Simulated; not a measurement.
**NbAs2**

Level of theory: DFT, r²SCAN, scalar-relativistic, no spin polarisation; plane waves to 500 eV with PAW datasets, Γ-centred 10×10×4 mesh, 0.05 eV Gaussian smearing. The datasets are the program's generated set soft_2.

```
Nb As
1.0
     4.68598   -1.70867   -0.00870
     4.68598    1.70867   -0.00870
    -3.84518    0.00000    6.83303
Nb As
2 4
Direct
  0.15730 0.15730 0.19652
  0.84270 0.84270 0.80348
  0.40521 0.40521 0.10500
  0.59479 0.59479 0.89500
  0.85940 0.85940 0.47137
  0.14060 0.14060 0.52863
```

The chain of runs began from a measured cell (COD), expanded in volume.

```yaml
Space_group: C2/m (No. 12)
Volume: 18.22 Å³/atom
Band_gap: zero (semimetal)
Density_of_states_at_the_Fermi_level: about 0.01 states/(eV·atom) (so small a value isn't resolved on this mesh)
Bader_charges: Nb 1.30; As -0.81, -0.48 e
Bulk_modulus_Birch–Murnaghan: 133 GPa
Pressure_derivative_B0′: 4.4
```

**The experiment.** The Crystallography Open Database holds a measured cell of monoclinic NbAs2 (space group C2/m) at 295 K (1995, doi:10.1107/S0108270195007062): axes, shortest first, 3.396, 7.799, 9.368 Å, 18.01 Å³/atom.

**Comparison.** The computed cell (3.417, 7.841, 9.372 Å, 18.22 Å³/atom) differs from the database's by +1.2 % in volume, about +0.4 % in length. The static lattice lacks zero-point motion and thermal expansion, roughly 0.5 to 1.3 % in volume at 295 K by Grüneisen's rule, γ·3k_BT/(B0·V0) with γ of 1 to 2.5, so this level's own overestimate is larger than the figure, nearer 1.7 to 2.4 %.

Wall-clock times with 6 atoms in the input, where recorded: r2SCAN fixed-volume relaxation (5 runs), 79 s to 2 min each; r2SCAN single point, 1.7 min. They ran on 4 threads of Arm Neoverse V1. Launch command: `dft run input.yaml --threads 4 --pin off --max-ram 7168MiB --backend cpu --events-out ev --progress --plain --runs-dir out`. This isn't a like-for-like benchmark. The hosts were shared with other jobs. The program was a development build.
